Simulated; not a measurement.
Sc2BC2:

```
Sc C B
1.0
    -1.66295    1.66295    5.33705
     1.66295   -1.66295    5.33705
     1.66295    1.66295   -5.33705
Sc C B
2 2 1
Direct
  0.65241 0.65241 0.00000
  0.34759 0.34759 0.00000
  0.86184 0.86184 0.00000
  0.13816 0.13816 0.00000
  0.00000 0.00000 0.00000
```

Base run:

* Program: an electronic-structure code
* Functional: LDA
* Potentials or basis: built-in PAW
* Cutoff: 420 eV (not typed: the program's choice for these potentials)
* k mesh: 11 × 11 × 11
* Occupations: fermi-dirac, width 0.05 eV
* Spin: no spin polarisation
* Hubbard terms: Sc d U = 4 eV

Its results: band gap on the k mesh none (metal or under the smearing width); pressure -1.6 GPa; largest force 0.176 eV/Å.

**Question.** The run is repeated on the same cell with these changes: hubbard terms from Sc d U = 4 eV to Sc d U = 5 eV. What comes out?

**Answer.** Band gap on the k mesh none (metal or under the smearing width); pressure 0.0 GPa; largest force 0.273 eV/Å.

Caveats: U without spin polarisation on a metal has little footing; the PAW data sets come from PBE, with cores solved anew for the run's functional, which leaves a small shift of forces and pressure; the U is typed as a test and isn't derived for this compound; the density of states is complete only up to the lowest level of the last band computed.

Run times: of two timed runs behind this (inputs of 5 atoms), the shorter took 21 s of wall time and the longer 25 s, on 2 threads of Arm Neoverse V2. Launch command: `dft run input.yaml --threads 2 --pin off --max-ram 5632MiB --backend cpu --events-out ev --progress --plain --runs-dir out`. The hosts were shared with other jobs. The program was a development build.
